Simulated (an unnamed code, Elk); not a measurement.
**Core levels of Sc**

```
CELL_PARAMETERS angstrom
3.30880 0.00000 0.00000
-1.65440 2.86550 0.00000
0.00000 0.00000 5.26800
ATOMIC_POSITIONS crystal
Sc 0.33333 0.66667 0.25000
Sc 0.66667 0.33333 0.75000
```

Atom numbers follow the list: Sc1, Sc2.

The cell is COD entry 9011704, as deposited and not checked against the literature; nothing was relaxed.

Method: DFT, PBE, all-electron APW+lo, Dirac cores, scalar-relativistic bands (Elk 11.2.3 with local patches).

Sampling and basis: a Γ-centred 10×10×6 k mesh, Fermi–Dirac smearing of 0.0816 eV, R·Kmax = 8 on the mean sphere radius, lmax = 10, no spin polarisation; the unnamed code's LAPW agrees with Elk's plain run of this crystal in finding no gap (where the two part, Elk's levels and gaps are left out).

Levels are Kohn–Sham eigenvalues in eV below the Fermi level. Cores are solved by the Dirac equation on point nuclei, without Breit or QED terms; the bands are scalar-relativistic. These are initial-state values: measured binding energies are usually larger (except deep s levels of the heaviest atoms), while splittings and shifts carry over better.

Sc1 (sphere radius 2.40 bohr, 19.08 e inside): 1s 4391.0, 2s 468.61, 2p1/2 385.64, 2p3/2 381.00

**Question.** What are the spin–orbit splittings of the core shells of Sc1?

**Answer.** 2p 4.6 eV.

Shifts from these values (positive: deeper below the Fermi level) under changes of the run:

| change | Sc1 1s (eV) | Sc1 2p3/2 (eV) |
| --- | --- | --- |
| volume scaled by 1.03 | +0.10 | +0.10 |
| volume scaled by 0.97 | -0.11 | -0.11 |
| functional LDA | -12.27 | ? |
| functional revPBE | ? | +0.01 |
| volume scaled by 0.9405 | -0.22 | -0.22 |
| volume scaled by 1.06 | +0.20 | +0.21 |

**Question.** Fill in "Sc1 2p3/2 (eV)" for the row "functional LDA".

**Answer.** -0.41.

**Question.** What belongs in the row "functional revPBE", column "Sc1 1s (eV)"?

**Answer.** +0.58.

Wall time of the runs with 2 atoms in the input: unnamed code, 8.1 s. They ran on one thread of Intel Xeon 6975P-C (Granite Rapids), where recorded. Some hosts were shared with other jobs. The unnamed code was a development build.
